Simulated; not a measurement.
# CsBr (Pm-3m): relaxation of cell and atoms with PBEsol0

Aim: the relaxation of cell and atoms of CsBr with PBEsol0.

Program: an electronic-structure code. These are calculated values, not measurements. Logs are shortened: lines on timing, memory, paths and dates and some standing lists are left out, and cuts for length are marked.

## (1) The structure

Symmetry: Pm-3m, No. 221, cubic system. Conventional cell: a = 4.326 Å, b = 4.326 Å, c = 4.326 Å, α = 90.00°, β = 90.00°, γ = 90.00°. Cs (site symmetry m-3m) has 8 Br at 3.75 Å as nearest neighbours. Br (site symmetry m-3m) has 8 Cs at 3.75 Å as nearest neighbours.

The cell comes from a database or a generator and needn't be the stable form of this composition.

## (2) Relaxation of cell and atoms, PBEsol0

Input file input.yaml:

```yaml
crystal:
  lattice:
    - [4.32562222, 0.0, 0.0]
    - [0.0, 4.32562222, 0.0]
    - [0.0, 0.0, 4.32562222]
  atoms:
    - { symbol: Cs, position: [0.0, 0.0, 0.0] }
    - { symbol: Br, position: [0.5, 0.5, 0.5] }
hamiltonian:
  xc: { exchange: pbesol, correlation: pbesol, exx: { coeff: 0.25 } }
  pseudopotentials: { kind: paw }
kpoints:
  mp_grid: { grid: [4, 4, 4] }
scf:
  occupations: { method: fermi_dirac, width: 0.1 }
output:
  forces: true
  stress: true
relax:
  f_tol: 0.01
  max_steps: 40
  cell: { stress_tol: 0.05 }
```

Potentials or basis: built-in PAW.

Command:

```console
$ dft run input.yaml --threads 2 --pin off --max-ram 5632MiB --backend cpu --events-out ev --progress --plain --runs-dir out
```

The program printed:

```text
Warning: RAYON_NUM_THREADS=2 ignored (pool sized by the plan → 2); use --threads N
Engine: dft, x86_64-unknown-linux-gnu
Pseudopotentials: kind: paw
Pseudopotential: Cs, paw, valence charge 9, recommended cutoff 420 eV (normal), Cs.paw
Pseudopotential: Br, paw, valence charge 7, recommended cutoff 420 eV (normal), Br.paw
Functional definition: unnamed
  parameter a_1 = 0.25
  exchange = (1 - a_1)*pbe_x(mu = 0.12345679012345678) + a_1*exact_x
  correlation = pbe_c(beta = 0.046)
Crystal: 2 atoms, lattice volume = 80.937 Å³
Basis set: ecut = 420 eV, 1575 PW (Γ), exchange–correlation on 60×60×60 points (8 copies of the dense FFT grid, shifted against one another)
Bands: 12, of which v1, the nominal top of the filled ones, is band 8 counted from 1 (7 counted from 0)
Symmetry: 48 space group operations
Space group: Pm-3m (ITA 221), of the structure as read, at distance tolerance 4.3e-5 Å
k-points: 10 of 64
Non-local potential: Cs, projectors of the file, l = 0: 3, l = 1: 2, l = 2: 2, l = 3: 2
Non-local potential: Br, projectors of the file, l = 0: 2, l = 1: 2, l = 2: 2
PAW form: soft (Blöchl's): semilocal exchange-correlation on the pseudo side does not see the compensation charge
PAW frozen core: Cs, regenerated for the run's functional, and the local potential with it (the file was generated under x = pbe(κ = 0.804, μ = 0.2195149727645171), c = pbe(β = 0.06672455060314922))
PAW frozen core: Br, regenerated for the run's functional, and the local potential with it (the file was generated under x = pbe(κ = 0.804, μ = 0.2195149727645171), c = pbe(β = 0.06672455060314922))
PAW one-centre angular grid: Cs, 194 points (default); XC on 64 Gauss nodes
PAW one-centre angular grid: Br, 110 points (default); XC on 64 Gauss nodes
Initial density: superposition of atomic densities (neutral atoms: chi_scale 0, normalization atom), corrected by the library's trained network
Initial wavefunctions: pseudopotential atomic-orbital guess
Functional: x = pbesol(κ = 0.804, μ = 0.12345679012345678), c = pbesol(β = 0.046), warm-up for x = 0.75 pbesol(κ = 0.804, μ = 0.12345679012345678) + 0.25 exact, c = pbesol(β = 0.046)
SCF iter   1: F=—  HF=-8325.814471 eV  |F-HF|=—  |Δ(HF+E_count)|=         —  Δρ=2.43e-3  dr2=9.49e-3  ethr=1.77e-3  ⟨swp⟩=11.7  Hψ=677  notcnv=0
preconditioner: auto → none  [insulator: Δε(μ)=4.176 eV  Ē_g=11.548 eV  σ=0.100 eV  W_gap=1.00  n_scr=18 (ndim 8)  ℏωp=15.4 eV  f_vac=0.000  D(μ)=0.00/eV (n_scr^D=0)]
iter 2 solved again at ethr=1.66e-6 eV; its pass at ethr=5.93e-5 eV (dr2=2.65e-4 eV) is discarded
SCF iter   2: F=-8325.813572 eV  HF=-8325.813422 eV  |F-HF|=1.51e-4  |Δ(HF+E_count)|=   1.05e-3  Δρ=6.75e-4  dr2=2.85e-4  ethr=1.66e-6  ⟨swp⟩=3.8  Hψ=591  notcnv=0
SCF 1 stopped early in 2 iterations: F = -8325.813572 eV  dr2 = 2.85e-4
Initial density: handed on by an earlier stage of this run
Initial wavefunctions: those handed on with the density
Functional: x = 0.75 pbesol(κ = 0.804, μ = 0.12345679012345678) + 0.25 exact, c = pbesol(β = 0.046)
Frozen-core exchange: fock
SCF iter   1: F=—  HF=-8368.941890 eV  |F-HF|=—  |Δ(HF+E_count)|=         —  Δρ=2.41e-3  dr2=6.40e-3  ethr=1.78e-5  ⟨swp⟩=6.6  Hψ=532  notcnv=0
preconditioner: auto → none  [insulator: Δε(μ)=6.178 eV  Ē_g=13.905 eV  σ=0.100 eV  W_gap=1.00  n_scr=18 (ndim 8)  ℏωp=15.4 eV  f_vac=0.000  D(μ)=0.00/eV (n_scr^D=0)]
SCF iter   2: F=—  HF=-8368.939340 eV  |F-HF|=—  |Δ(HF+E_count)|=   2.55e-3  Δρ=9.09e-4  dr2=7.35e-4  ethr=1.78e-5  ⟨swp⟩=3.0  Hψ=247  notcnv=0
SCF iter   3: F=—  HF=-8368.942303 eV  |F-HF|=—  |Δ(HF+E_count)|=   2.96e-3  Δρ=5.16e-4  dr2=2.43e-4  ethr=2.19e-6  ⟨swp⟩=3.8  Hψ=288  notcnv=0
SCF iter   4: F=—  HF=-8368.942223 eV  |F-HF|=—  |Δ(HF+E_count)|=   7.93e-5  Δρ=1.35e-4  dr2=2.02e-5  ethr=1.43e-6  ⟨swp⟩=2.9  Hψ=219  notcnv=0
SCF iter   5: F=—  HF=-8368.942277 eV  |F-HF|=—  |Δ(HF+E_count)|=   5.33e-5  Δρ=4.72e-5  dr2=4.10e-6  ethr=7.74e-8  ⟨swp⟩=3.8  Hψ=290  notcnv=0
SCF iter   6: F=-8368.942275 eV  HF=-8368.942276 eV  |F-HF|=3.84e-7  |Δ(HF+E_count)|=   9.59e-7  Δρ=1.25e-5  dr2=5.80e-7  ethr=2.24e-8  ⟨swp⟩=3.0  Hψ=233  notcnv=0
SCF 2 stopped early in 6 iterations: F = -8368.942275 eV  dr2 = 5.80e-7
hybrid outer 1: dexx = +3.903e-3 eV, tail = 1.12e-5 eV
Frozen-core exchange: fock
SCF iter   1: F=—  HF=-8368.942599 eV  |F-HF|=—  |Δ(HF+E_count)|=         —  Δρ=2.84e-5  dr2=2.08e-7  ethr=3.51e-7  ⟨swp⟩=7.4  Hψ=439  notcnv=0
preconditioner: auto → none  [insulator: Δε(μ)=6.134 eV  Ē_g=13.891 eV  σ=0.100 eV  W_gap=1.00  n_scr=18 (ndim 8)  ℏωp=15.4 eV  f_vac=0.000  D(μ)=0.00/eV (n_scr^D=0)]
SCF iter   2: F=—  HF=-8368.942599 eV  |F-HF|=—  |Δ(HF+E_count)|=   3.76e-8  Δρ=9.62e-6  dr2=3.62e-8  ethr=1.25e-9  ⟨swp⟩=4.0  Hψ=261  notcnv=0
SCF iter   3: F=—  HF=-8368.942599 eV  |F-HF|=—  |Δ(HF+E_count)|=   3.83e-9  Δρ=3.28e-6  dr2=1.67e-8  ethr=1.77e-10  ⟨swp⟩=3.4  Hψ=248  notcnv=0
SCF iter   4: F=—  HF=-8368.942599 eV  |F-HF|=—  |Δ(HF+E_count)|=   6.05e-8  Δρ=2.29e-6  dr2=8.40e-9  ethr=5.41e-11  ⟨swp⟩=3.6  Hψ=286  notcnv=0
SCF iter   5: F=—  HF=-8368.942599 eV  |F-HF|=—  |Δ(HF+E_count)|=   2.94e-9  Δρ=4.64e-7  dr2=3.87e-10  ethr=5.04e-11  ⟨swp⟩=3.0  Hψ=232  notcnv=0
SCF iter   6: F=-8368.942599 eV  HF=-8368.942599 eV  |F-HF|=6.73e-11  |Δ(HF+E_count)|=  7.88e-10  Δρ=1.63e-7  dr2=4.80e-11  ethr=1.78e-12  ⟨swp⟩=4.0  Hψ=291  notcnv=0
SCF 3 stopped early in 6 iterations: F = -8368.942599 eV  dr2 = 4.80e-11
hybrid outer 2: dexx = +2.470e-7 eV, tail = 6.35e-9 eV, Δε = 5.06e-4 eV (about 1.03e-5 eV left of the loop's levels)
[... 86 lines left out ...]
preconditioner: auto → none  [insulator: Δε(μ)=6.356 eV  Ē_g=14.027 eV  σ=0.100 eV  W_gap=1.00  n_scr=18 (ndim 8)  ℏωp=15.9 eV  f_vac=0.000  D(μ)=0.00/eV (n_scr^D=0)]
SCF iter   2: F=—  HF=-8368.954914 eV  |F-HF|=—  |Δ(HF+E_count)|=   1.36e-8  Δρ=3.33e-6  dr2=3.98e-9  ethr=2.79e-10  ⟨swp⟩=3.1  Hψ=238  notcnv=0
SCF iter   3: F=—  HF=-8368.954914 eV  |F-HF|=—  |Δ(HF+E_count)|=   7.63e-9  Δρ=4.66e-7  dr2=1.47e-10  ethr=1.70e-11  ⟨swp⟩=3.2  Hψ=235  notcnv=0
SCF iter   4: F=-8368.954914 eV  HF=-8368.954914 eV  |F-HF|=1.82e-12  |Δ(HF+E_count)|=  2.91e-11  Δρ=7.37e-8  dr2=3.96e-12  ethr=1.00e-12  ⟨swp⟩=3.6  Hψ=257  notcnv=0
SCF 12 converged in 4 iterations: F = -8368.954914 eV  dr2 = 3.96e-12
  Residual-converged pass: ⟨swp⟩=4.9  Hψ=403  notcnv=0  max |occ|·‖R‖ = 8.3e-9 eV (tolerance 1.0e-8 eV)  dr2=3.84e-12  dr2_onsite=9.01e-13  max |Δocc| = 1.9e-23
hybrid outer 2: dexx = +1.763e-8 eV, tail = 4.56e-10 eV, Δε = 5.77e-4 eV (about 1.36e-5 eV left of the loop's levels)
Frozen-core exchange: fock
SCF iter   1: F=—  HF=-8368.954914 eV  |F-HF|=—  |Δ(HF+E_count)|=         —  Δρ=2.11e-7  dr2=2.39e-11  ethr=1.43e-11  ⟨swp⟩=8.8  Hψ=459  notcnv=0
SCF iter   2: F=-8368.954914 eV  HF=-8368.954914 eV  |F-HF|=1.82e-12  |Δ(HF+E_count)|=  1.09e-11  Δρ=4.10e-8  dr2=7.25e-13  ethr=1.00e-12  ⟨swp⟩=2.1  Hψ=201  notcnv=0
SCF 13 converged in 2 iterations: F = -8368.954914 eV  dr2 = 7.25e-13
  Residual-converged pass: ⟨swp⟩=4.3  Hψ=362  notcnv=0  max |occ|·‖R‖ = 9.7e-9 eV (tolerance 1.0e-8 eV)  dr2=7.61e-13  dr2_onsite=1.50e-13  max |Δocc| = 1.0e-25
hybrid outer 3: dexx = +1.198e-11 eV, tail = 2.10e-12 eV, Δε = 1.29e-5 eV (about 7.94e-7 eV left of the loop's levels), ΔF = 7.48e-31 eV/Å (tail 2.66e-31)
relax step   4: F+E_penalty+E_count = -8368.95491430 eV  Δ(F+E_penalty+E_count) = -2.475e-5 eV  max|allowed force component| = 1.171e-31 eV/Å  Δτ_max = 0.0000 Å  P = +0.004 GPa  Ω = 76.498 Å³  energy of the carried Pulay correction = +8.059e-4 eV  (12 SCF iters, accepted)
Frozen-core exchange: fock
iter 1 solved again at ethr=1.56e-9 eV; its pass at ethr=1.00e-1 eV (dr2=2.49e-7 eV) is discarded
SCF iter   1: F=—  HF=-8368.954134 eV  |F-HF|=—  |Δ(HF+E_count)|=         —  Δρ=5.80e-5  dr2=3.60e-7  ethr=1.56e-9  ⟨swp⟩=19.0  Hψ=1334  notcnv=13
preconditioner: auto → none  [insulator: Δε(μ)=6.819 eV  Ē_g=14.612 eV  σ=0.100 eV  W_gap=1.00  n_scr=18 (ndim 8)  ℏωp=15.9 eV  f_vac=0.000  D(μ)=0.00/eV (n_scr^D=0)]
SCF iter   2: F=—  HF=-8368.954135 eV  |F-HF|=—  |Δ(HF+E_count)|=   8.75e-7  Δρ=2.92e-5  dr2=1.14e-7  ethr=1.56e-9  ⟨swp⟩=2.5  Hψ=220  notcnv=0  defer=5
iter 3 solved again at ethr=1.01e-12 eV; its pass at ethr=5.08e-10 eV (dr2=1.62e-10 eV) is discarded
SCF iter   3: F=—  HF=-8368.954135 eV  |F-HF|=—  |Δ(HF+E_count)|=   3.16e-7  Δρ=8.79e-7  dr2=1.04e-9  ethr=1.01e-12  ⟨swp⟩=5.0  Hψ=623  notcnv=0  defer=7
eigensolver tolerance schedule calibrated: the retry pair's looser diagonalisation under-reported the residual by θ = 0.32 (0.12/decade); ethr = c·dr2/N_el runs at the constant in force after the calibration composes with the one it found (an armed cap, an earlier calibration), c = 7.3e-2
SCF iter   4: F=—  HF=-8368.954135 eV  |F-HF|=—  |Δ(HF+E_count)|=   3.34e-8  Δρ=4.06e-7  dr2=7.12e-11  ethr=1.01e-12  ⟨swp⟩=5.9  Hψ=550  notcnv=0  defer=40
SCF iter   5: F=-8368.954135 eV  HF=-8368.954135 eV  |F-HF|=3.13e-9  |Δ(HF+E_count)|=  2.73e-11  Δρ=1.78e-7  dr2=2.71e-11  ethr=1.00e-12  ⟨swp⟩=3.3  Hψ=253  notcnv=0
SCF 14 stopped early in 5 iterations: F = -8368.954135 eV  dr2 = 2.71e-11
hybrid outer 1: dexx = +9.010e-8 eV, tail = 2.70e-9 eV
Frozen-core exchange: fock
SCF iter   1: F=—  HF=-8368.954135 eV  |F-HF|=—  |Δ(HF+E_count)|=         —  Δρ=1.19e-7  dr2=3.57e-12  ethr=8.42e-11  ⟨swp⟩=16.2  Hψ=702  notcnv=1
preconditioner: auto → none  [insulator: Δε(μ)=6.356 eV  Ē_g=14.028 eV  σ=0.100 eV  W_gap=1.00  n_scr=18 (ndim 8)  ℏωp=15.9 eV  f_vac=0.000  D(μ)=0.00/eV (n_scr^D=0)]
SCF iter   2: F=-8368.954135 eV  HF=-8368.954135 eV  |F-HF|=0.00e0  |Δ(HF+E_count)|=  5.09e-11  Δρ=1.14e-7  dr2=3.43e-12  ethr=1.00e-12  ⟨swp⟩=3.3  Hψ=239  notcnv=0
SCF 15 converged in 2 iterations: F = -8368.954135 eV  dr2 = 3.43e-12
  Residual-converged pass: ⟨swp⟩=5.0  Hψ=375  notcnv=0  max |occ|·‖R‖ = 9.7e-9 eV (tolerance 1.0e-8 eV)  dr2=4.03e-12  dr2_onsite=5.30e-13  max |Δocc| = 5.2e-25
hybrid outer 2: dexx = +2.109e-11 eV, tail = 8.56e-12 eV, Δε = 1.08e-5 eV (about 7.80e-7 eV left of the loop's levels)
relax step   5: F+E_penalty+E_count = -8368.95413519 eV  Δ(F+E_penalty+E_count) = +7.791e-4 eV  max|allowed force component| = 4.499e-31 eV/Å  Δτ_max = 0.0000 Å  P = +0.003 GPa  Ω = 76.498 Å³  stress off target by 2.57e-3 GPa  SCF on the basis re-selected at this cell (its energy is not comparable with the rows above)  (7 SCF iters)
basis re-selected at this cell: Δ(F+E_penalty+E_count) = +7.791e-4 eV, ΔP = -0.001 GPa vs the last step (what re-selecting the basis moved, of the pressure what is left beyond the Pulay correction that the steps carried, after the strain that the cell walked since its last selection, with what the two solves' SCF thresholds leave and, on support functions, any second-order correction that the steps lacked; it is no measure of the basis error at this ecutwfc). This SCF's stress stands 2.57e-3 GPa from its target on what of the cell is left free (relax.cell.stress_tol is 5.00e-2 GPa) and its largest allowed force component is 4.50e-31 eV/Å (relax.f_tol is 1.00e-2 eV/Å): within both
hybrid SCF converged: 2 outer / 7 inner (+0 warm-up), last move |dexx| = 2.11e-11 eV, tail = 8.56e-12 eV
Stability not checked: this state was not tested for a lower state beside it, because the functional holds exact exchange (a hybrid, or Hartree-Fock), whose exchange loop this test does not read (fock_operator; see scf.lower_state_search)
Free energy (F): -8368.954135 eV
Frozen-core exchange: fock
Harris-Foulkes:  -8368.954135 eV  (|F-HF|=0.00e0)
Internal energy: -8368.954135 eV  (E = F + TS)
E sigma→0 (E₀):  -8368.954135 eV
Fermi energy:    5.348700 eV
--- Per-component energies (eV) ---
  E_band       = -80.991010
  E_kinetic    = 276.699358
  E_local      = -402.887769  (includes V_loc(G=0)·N_el)
  E_nonlocal   = 101.414419
  E_hartree    = 117.789302
  E_xc         = -335.089869
  E_vxc        = -179.657091  (∫ρ·V_xc dr)
  E_exx        = -36.066111  (= α·E_x^exact, valence–valence)
  E_paw        = -7293.533206  (= ΣΔE_a)
  E_vpaw       = -40.006302  (= ΣTr[D̂ρ^β])
  E_aug_tail   = -0.000001  (compensation charges beyond the density's cutoff)
  E_ewald      = -796.961965
  E_core_change = -0.318292  (= ΣΔE_core)
  E_smearing   = -0.000000  (= −TS)
  E_closure    = 0.000000  (closes the sum)
  Σ components = -8368.954135   (vs F -8368.954135, Δ=1.82e-12)
--- Forces (eV/Å), atoms counted from 1 ---
  atom   1  Cs    -0.00000000     0.00000000    -0.00000000
  atom   2  Br     0.00000000    -0.00000000     0.00000000
  max |Σ_I F_I| component: 8.75e-31 eV/Å
--- Stress (GPa, compression-positive) ---
        0.002570      -0.000000       0.000000
       -0.000000       0.002570      -0.000000
        0.000000      -0.000000       0.002570
  P = ⅓ Tr σ = 0.0026 GPa (0.026 kbar)
--- Band table (eV; the first three rows and the last of 10) ---
  k-point 0: bands = ["-19.0259", "-11.4693", "-4.5734", "-4.5734", "-4.5734", "2.0376", "2.0376", "2.0376", "8.3937", "8.6859"]
  k-point 1: bands = ["-18.9906", "-11.4824", "-4.7988", "-4.5048", "-4.5048", "1.1776", "1.9114", "1.9114", "9.1151", "9.8031"]
  k-point 2: bands = ["-18.9547", "-11.4986", "-4.9934", "-4.4332", "-4.4332", "0.5038", "1.7794", "1.7794", "9.8488", "11.4334"]
  k-point 9: bands = ["-18.8407", "-11.2480", "-5.0380", "-5.0380", "-5.0380", "0.6504", "0.6504", "0.6504", "12.5661", "12.5661"]
  guard bands above this table: 2 of the run's 12 bands. The solve was not asked for them (output.publish_guard_bands: true or output.eigenvalues: true publishes all)
--- Relaxed structure (4 steps of the walk, 4 accepted, 1 SCFs on fresh bases) ---
  F+E_penalty+E_count = -8368.95413519 eV   max|allowed force component| = 4.499e-31 eV/Å   (the final SCF, on the basis selected at the relaxed cell)
  cell:  # Å, volume = 76.4977 Å³
    - [4.24505008818111, -1.2438297557500898e-33, 7.0617431294198645e-34]
    - [-1.7574110742533527e-33, 4.24505008818111, 0.0]
    - [1.2197556314452495e-33, 0.0, 4.24505008818111]
  atoms:
    - { symbol: Cs, position: [3.7103138894052787e-35, -5.101681597968871e-36, -9.275784723503075e-37] }
    - { symbol: Br, position: [0.5, 0.5, 0.5] }
```

It took 2.4 min on 2 threads of Intel Xeon at 2.50GHz (Skylake/Cascade Lake), shared host; peak memory 1.1 GiB.

What came out:

```
Free energy                            : -8368.9541 eV
Relaxed volume                         : 38.25 Å³/atom
Relaxed cell                           : a = 4.245 Å, b = 4.245 Å, c = 4.245 Å, α = 90.00°, β = 90.00°, γ = 90.00°
Space group after relaxing (to 0.05 Å) : Pm-3m (No. 221)
Energy gained by relaxing              : 5.8 meV/atom
Ionic steps                            : 5
Pressure after relaxing                : 0.0 GPa
Band gap on the k mesh                 : 6.36 eV, direct
```

Step by step:
```csv
step,energy change (eV),largest force (eV/Å),volume (Å³)
1,0.0000,0.0000,80.94
2,-0.0072,0.0000,79.25
3,-0.0123,0.0000,76.15
4,-0.0123,0.0000,76.50
5,-0.0115,0.0000,76.50
```

Final structure:
```
Cs Br
1.0
     4.24505    0.00000    0.00000
     0.00000    4.24505    0.00000
     0.00000    0.00000    4.24505
Cs Br
1 1
Direct
  0.00000 0.00000 0.00000
  0.50000 0.50000 0.50000
```

Caveat: the plane-wave basis is chosen anew once the cell has moved, so the energies of steps on either side of that aren't comparable; spin-orbit coupling is left out, which moves the levels of the heavy elements; the PAW data sets come from PBE, with cores solved anew for the run's functional, which leaves a small shift of forces and pressure.
